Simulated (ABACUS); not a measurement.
# HfS2 (P-3m1) in ABACUS: equation of state

How stiff is HfS2 in PBEsol, and what volume does it want? The cell is scaled to several volumes.

Everything below comes from runs of ABACUS 3.10.1. Logs are shortened: lines on timing, memory, paths and dates and some standing lists are left out, and cuts for length are marked.

## Step 1: The crystal as given

The structure is trigonal, space group P-3m1 (No. 164). The conventional cell has a = 3.640 Å, b = 3.640 Å, c = 6.056 Å, α = 90.00°, β = 90.00°, γ = 120.00°. Hf (site symmetry -3m) is surrounded by 6 S at 2.54 Å. S (site symmetry 3m) has 3 Hf at 2.54 Å as nearest neighbours.

The cell is a database's computed one.

## Step 2: Equation of state, PBEsol, 21.77 Å³/atom (volume scaled by 0.94)

Input file INPUT:

```
INPUT_PARAMETERS
suffix              HfS2
calculation         scf
basis_type          pw
pseudo_dir          ./
symmetry            1
dft_functional      pbesol
ecutwfc             58
pseudo_rcut         7
nspin               1
nbands              16
ks_solver           dav
smearing_method     fd
smearing_sigma      0.00367493
scf_thr             1e-08
scf_nmax            100
mixing_type         broyden
mixing_beta         0.7
cal_force           1
cal_stress          1
kpar                4
```

Input file STRU:

```
ATOMIC_SPECIES
Hf 178.4900 Hf.upf
S 32.0600 S.upf

LATTICE_CONSTANT
1.8897261246

LATTICE_VECTORS
3.5653644711 0.0000000000 0.0000000000
-1.7826822356 3.0876962057 0.0000000000
0.0000000000 0.0000000000 5.9319448761

ATOMIC_POSITIONS
Direct

Hf
0.0
1
0.0000000000 0.0000000000 0.0000000000 1 1 1

S
0.0
2
0.3333333333 0.6666666667 0.2360479500 1 1 1
0.6666666667 0.3333333333 0.7639520500 1 1 1
```

Input file KPT:

```
K_POINTS
0
Gamma
8 8 5 0 0 0
```

Potentials or basis: PseudoDojo NC SR 0.4.1 PBEsol standard, plane waves.

Launch:

```bash
$ OMP_NUM_THREADS=1 mpirun -np 4 abacus > log
```

running log:

```text
ABACUS v3.10.1

               Atomic-orbital Based Ab-initio Computation at UStc

 ------------------------------------------------------------------------------------

 READING GENERAL INFORMATION
                           global_out_dir = OUT.HfS2/
                           global_in_card = INPUT
                               pseudo_dir = ./
                              orbital_dir =
                                    DSIZE = 4
                                    GSIZE = 1

 READING UNITCELL INFORMATION
                                    ntype = 2
                  lattice constant (Bohr) = 1.88973
              lattice constant (Angstrom) = 1

 READING ATOM TYPE 1
                               atom label = Hf
                      L=0, number of zeta = 1
                      L=1, number of zeta = 1
                      L=2, number of zeta = 1
             number of atom for this type = 1

 READING ATOM TYPE 2
                               atom label = S
                      L=0, number of zeta = 1
                      L=1, number of zeta = 1
                      L=2, number of zeta = 1
             number of atom for this type = 2

                        TOTAL ATOM NUMBER = 3
DIRECT COORDINATES
    atom                   x                   y                   z     mag                  vx                  vy                  vz
taud_Hf1            0.0000000000        0.0000000000        0.0000000000  0.0000        0.0000000000        0.0000000000        0.0000000000
taud_S1            0.3333333333        0.6666666667        0.2360479500  0.0000        0.0000000000        0.0000000000        0.0000000000
taud_S2            0.6666666667        0.3333333333        0.7639520500  0.0000        0.0000000000        0.0000000000        0.0000000000

                          Volume (Bohr^3) = 440.689
                             Volume (A^3) = 65.3033

 Lattice vectors: (Cartesian coordinate: in unit of a_0)
             +3.56536                  +0                  +0
             -1.78268             +3.0877                  +0
                   +0                  +0            +5.93194
 Reciprocal vectors: (Cartesian coordinate: in unit of 2 pi/a_0)
            +0.280476           +0.161933                  -0
                   -0           +0.323866                  -0
                   +0                  -0           +0.168579
 The esolver type has been set to : ksdft_pw

                PAO radial cut off (Bohr) = 7

 Read in pseudopotential file is Hf.upf
                     pseudopotential type = NC
          exchange-correlation functional = PBESOL
                 nonlocal core correction = 1
                        valence electrons = 12
                                     lmax = 3
                           number of zeta = 4
                     number of projectors = 8
                           L of projector = 0
                           L of projector = 0
                           L of projector = 1
                           L of projector = 1
                           L of projector = 2
                           L of projector = 2
                           L of projector = 3
                           L of projector = 3
                PAO radial cut off (Bohr) = 7

 Read in pseudopotential file is S.upf
                     pseudopotential type = NC
          exchange-correlation functional = PBESOL
                 nonlocal core correction = 1
                        valence electrons = 6
                                     lmax = 2
                           number of zeta = 2
                     number of projectors = 6
                           L of projector = 0
                           L of projector = 0
                           L of projector = 1
                           L of projector = 1
                           L of projector = 2
                           L of projector = 2
     initial pseudo atomic orbital number = 18

 SETUP THE ELECTRONS NUMBER
            electron number of element Hf = 12
      total electron number of element Hf = 12
             electron number of element S = 6
       total electron number of element S = 12
            AUTOSET number of electrons:  = 24
                           occupied bands = 12
                                   NBANDS = 16
                                   NLOCAL = 27

%%%%%%%%%%%%%%%%%%%%%%%%%%%%%%%%%%%%%%%%%%%%%%%%%%%%%%%%%%%%%%%%%%%%%%%%%%%%%%%%%%%%%%%%%%%%%%%%%%%%%%%%%%
 Warning: the number of valence electrons in pseudopotential > 4 for Hf: [Xe] 4f14 5d2 6s2
 Pseudopotentials with additional electrons can yield (more) accurate outcomes, but may be less efficient.
 If you're confident that your chosen pseudopotential is appropriate, you can safely ignore this warning.
%%%%%%%%%%%%%%%%%%%%%%%%%%%%%%%%%%%%%%%%%%%%%%%%%%%%%%%%%%%%%%%%%%%%%%%%%%%%%%%%%%%%%%%%%%%%%%%%%%%%%%%%%%

 SETUP THE PLANE WAVE BASIS
 energy cutoff for charge/potential (unit:Ry) = 232
            fft grid for charge/potential = [ 36, 36, 60 ]
[... 81 lines left out ...]
(for k-lattice: )
                             BRAVAIS TYPE = 4
                     BRAVAIS LATTICE NAME = 04. Hexagonal cell
                                    ibrav = 4
                       right hand lattice = 1
                        ROTATION MATRICES = 24
                               nkstot_ibz = 40
K-POINTS REDUCTION ACCORDING TO SYMMETRY
     IBZ    DIRECT_X    DIRECT_Y    DIRECT_Z  WEIGHT  ibz2bz
       1  0.00000000  0.00000000  0.00000000  0.0031       0
       2 -0.12500000  0.12500000  0.00000000  0.0187       1
       3 -0.25000000  0.25000000  0.00000000  0.0187       2
       4 -0.37500000  0.37500000  0.00000000  0.0187       3
       5  0.50000000  0.50000000  0.00000000  0.0094       4
       6 -0.12500000  0.25000000  0.00000000  0.0187       9
[... 22 lines left out ...]
      29 -0.37500000  0.37500000  0.40000000  0.0187     131
      30  0.50000000  0.50000000  0.40000000  0.0187     132
[... 10 further k points ...]

                               nkstot now = 40
[... K-POINTS DIRECT COORDINATES: 40 rows ...]

           k-point number in this process = 10
       minimum distributed K point number = 10
[... stars of the k points ...]

[... K-POINTS CARTESIAN COORDINATES: 10 rows ...]

[... K-POINTS DIRECT COORDINATES: 10 rows ...]

 SETUP PLANE WAVES FOR WAVE FUNCTIONS
     energy cutoff for wavefunc (unit:Ry) = 58
              fft grid for wave functions = [ 36, 36, 60 ]
                    number of plane waves = 4609
                         number of sticks = 235

 PARALLEL PW FOR WAVE FUNCTIONS
     PROC   COLUMNS(POT)             PW
        1            235           4609
 --------------- sum -------------------
        1            235           4609

 SETUP NONLOCAL PSEUDOPOTENTIALS IN PLANE WAVE BASIS
 Hf non-local projectors:
 projector 1 L=0
 projector 2 L=0
 projector 3 L=1
 projector 4 L=1
 projector 5 L=2
 projector 6 L=2
 projector 7 L=3
 projector 8 L=3
 S non-local projectors:
 projector 1 L=0
 projector 2 L=0
 projector 3 L=1
 projector 4 L=1
 projector 5 L=2
 projector 6 L=2
      TOTAL NUMBER OF NONLOCAL PROJECTORS = 68

 Init Non-Local PseudoPotential table :
 Init Non-Local-Pseudopotential done.

                                     npwx = 3300

 Make real space PAO into reciprocal space.
       max mesh points in Pseudopotential = 701
     dq(describe PAO in reciprocal space) = 0.01
                                    max q = 918

 number of pseudo atomic orbitals for Hf is 4
WARNING: norm of atomic wavefunction # 3 of atomic type Hf is 0.99632, renormalized
WARNING: norm of atomic wavefunction # 4 of atomic type Hf is 0.993441, renormalized

 number of pseudo atomic orbitals for S is 2
WARNING: norm of atomic wavefunction # 1 of atomic type S is 0.999996, renormalized
WARNING: norm of atomic wavefunction # 2 of atomic type S is 0.999702, renormalized

 -------------------------------------------
 SELF-CONSISTENT
 -------------------------------------------
                                 init_chg = atomic

 PW ALGORITHM --------------- ION=   1  ELEC=   1--------------------------------
 Notice: Threshold on eigenvalues was too large.
 hsover_error=0.24 > DRHO=0.190567
 Origin diag ethr = 0.01
 New diag ethr = 0.000794028

 Density error is 0.192421785595
                          Error Threshold = 0.000794028209878
----------------------------------------------------------
     Energy           Rydberg                 eV
----------------------------------------------------------
 E_KohnSham     -157.1232282901      -2137.7711928997
 E_Harris       -158.1575438010      -2151.8437773778
 E_Fermi        0.5639920826         7.6735059506
----------------------------------------------------------
[... 75 lines left out ...]
 Density error is 2.55232014899e-09
                          Error Threshold = 2.33804287617e-09
----------------------------------------------------------
     Energy           Rydberg                 eV
----------------------------------------------------------
 E_KohnSham     -157.1791941655      -2138.5326476985
 E_KS(sigma->0) -157.1791941037      -2138.5326468581
 E_Harris       -157.1790203455      -2138.5302827563
 E_band         -15.1753059354       -206.4706296147
 E_one_elec     -57.5203440771       -782.6044303698
 E_Hartree      36.4309222763        495.6681263526
 E_xc           -41.0325438177       -558.2763993559
 E_Ewald        -95.0572284233       -1293.3199426447
 E_entropy(-TS) -0.0000001235        -0.0000016808
 E_descf        0.0000000000         0.0000000000
 E_exx          0.0000000000         0.0000000000
 E_Fermi        0.5857538913         7.9695905469
----------------------------------------------------------

 charge density convergence is achieved
 final etot is -2138.5326477 eV
 EFERMI = 7.9695905469 eV

 STATE ENERGY(eV) AND OCCUPATIONS    NSPIN == 1
 1/10 kpoint (Cartesian) = 0.0000 0.0000 0.0000 (3297 pws)
       1       -54.2848     0.00625000
       2       -23.0078     0.00625000
       3       -22.8747     0.00625000
       4       -22.8747     0.00625000
       5       -5.91036     0.00625000
       6       -4.00270     0.00625000
[... 8 lines left out ...]
      15        10.1358    9.56103e-22
      16        13.1822    3.30980e-48
[... 76 lines left out ...]
       3       -22.9724      0.0375000
       4       -22.9015      0.0375000
       5       -5.33820      0.0375000
       6       -4.10931      0.0375000
[... 8 lines left out ...]
      15        11.0697    4.43389e-29
      16        12.7544    1.03111e-43

[... levels at 4 further k points ...]

------------------------------------------------------------------------------------------
 TOTAL-FORCE (eV/Angstrom)
------------------------------------------------------------------------------------------
                       Hf1         0.0000000000         0.0000000000         0.0000000000
                        S1         0.0000000000         0.0000000000         0.7703605918
                        S2         0.0000000000         0.0000000000        -0.7703605918
------------------------------------------------------------------------------------------

----------------------------------------------------------------
 TOTAL-STRESS (KBAR)
----------------------------------------------------------------
        45.7912858582         0.0000000007         0.0000000000
         0.0000000007        45.7912858589         0.0000000000
        -0.0000000000         0.0000000000        51.4059086794
----------------------------------------------------------------
 TOTAL-PRESSURE: 47.662827 KBAR

 --------------------------------------------
 !FINAL_ETOT_IS -2138.5326476984787405 eV
 --------------------------------------------
```

Wall time 16 s (4 MPI ranks of Intel Xeon Platinum 8259CL at 2.50GHz (Skylake/Cascade Lake), shared host); peak memory 0.4 GiB.

What came out:

- Free energy: -2138.5326 eV
- Pressure: 4.8 GPa
- Largest force: 0.770 eV/Å
- Band gap on the k mesh: 1.07 eV, indirect (least direct gap 1.82 eV)

Caveat: spin-orbit coupling is left out, which moves the levels of the heavy elements; an odd mesh through Γ misses points on the zone boundary, where band edges often lie; this functional lacks dispersion, which binds the layers, so the pressure and a relaxed spacing across them are unreliable.

## Step 3: Equation of state, PBEsol, 22.23 Å³/atom (volume scaled by 0.96)

INPUT is that of step 2.

STRU: that of step 2 with these lines changed.

```diff
@@ -8,5 +8,5 @@
 LATTICE_VECTORS
-3.5653644711 0.0000000000 0.0000000000
--1.7826822356 3.0876962057 0.0000000000
-0.0000000000 0.0000000000 5.9319448761
+3.5904734989 0.0000000000 0.0000000000
+-1.7952367494 3.1094412616 0.0000000000
+0.0000000000 0.0000000000 5.9737205122
```

KPT is that of step 2.

Potentials or basis: PseudoDojo NC SR 0.4.1 PBEsol standard, plane waves.

Launch:

```bash
$ OMP_NUM_THREADS=1 mpirun -np 4 abacus > log
```

Wall time 16 s (4 MPI ranks of Intel Xeon Platinum 8259CL at 2.50GHz (Skylake/Cascade Lake), shared host); peak memory 0.4 GiB.

Results (log left out):

| Property | Result |
| --- | --- |
| Free energy | -2138.5637 eV |
| Pressure | 2.4 GPa |
| Largest force | 0.480 eV/Å |
| Band gap on the k mesh | 1.09 eV, indirect (least direct gap 1.84 eV) |

Caveat: spin-orbit coupling is left out, which moves the levels of the heavy elements; an odd mesh through Γ misses points on the zone boundary, where band edges often lie; this functional lacks dispersion, which binds the layers, so the pressure and a relaxed spacing across them are unreliable.

## Step 4: Equation of state, PBEsol, 22.69 Å³/atom (volume scaled by 0.98)

INPUT is that of step 3.

STRU: that of step 3 with these lines changed.

```diff
@@ -8,5 +8,5 @@
 LATTICE_VECTORS
-3.5904734989 0.0000000000 0.0000000000
--1.7952367494 3.1094412616 0.0000000000
-0.0000000000 0.0000000000 5.9737205122
+3.6152361676 0.0000000000 0.0000000000
+-1.8076180838 3.1308863618 0.0000000000
+0.0000000000 0.0000000000 6.0149198866
```

KPT is that of step 3.

Launch:

```bash
$ OMP_NUM_THREADS=1 mpirun -np 4 abacus > log
```

It took 16 s on 4 MPI ranks of Intel Xeon Platinum 8259CL at 2.50GHz (Skylake/Cascade Lake), shared host; peak memory 0.4 GiB.

It converged, with:

| Property | Result |
| --- | --- |
| Free energy | -2138.5753 eV |
| Pressure | 0.3 GPa |
| Largest force | 0.210 eV/Å |
| Band gap on the k mesh | 1.12 eV, indirect (least direct gap 1.85 eV) |

Caveat: spin-orbit coupling is left out, which moves the levels of the heavy elements; an odd mesh through Γ misses points on the zone boundary, where band edges often lie; this functional lacks dispersion, which binds the layers, so the pressure and a relaxed spacing across them are unreliable.

## Step 5: Equation of state, PBEsol, 23.16 Å³/atom

INPUT is that of step 4.

STRU: that of step 4 with these lines changed.

```diff
@@ -8,5 +8,5 @@
 LATTICE_VECTORS
-3.6152361676 0.0000000000 0.0000000000
--1.8076180838 3.1308863618 0.0000000000
-0.0000000000 0.0000000000 6.0149198866
+3.6396641800 0.0000000000 0.0000000000
+-1.8198320900 3.1520416411 0.0000000000
+0.0000000000 0.0000000000 6.0555624700
```

KPT is that of step 4.

Launch:

```bash
$ OMP_NUM_THREADS=1 mpirun -np 4 abacus > log
```

Run time: 16 s. Hardware: 4 MPI ranks of Intel Xeon Platinum 8259CL at 2.50GHz (Skylake/Cascade Lake), shared host; peak memory 0.4 GiB.

The run converged. Its results:

```
Free energy            : -2138.5693 eV
Pressure               : -1.6 GPa
Largest force          : 0.040 eV/Å
Band gap on the k mesh : 1.14 eV, indirect (least direct gap 1.86 eV)
```

Caveat: spin-orbit coupling is left out, which moves the levels of the heavy elements; an odd mesh through Γ misses points on the zone boundary, where band edges often lie; this functional lacks dispersion, which binds the layers, so the pressure and a relaxed spacing across them are unreliable.

[end of part 1 of 2]
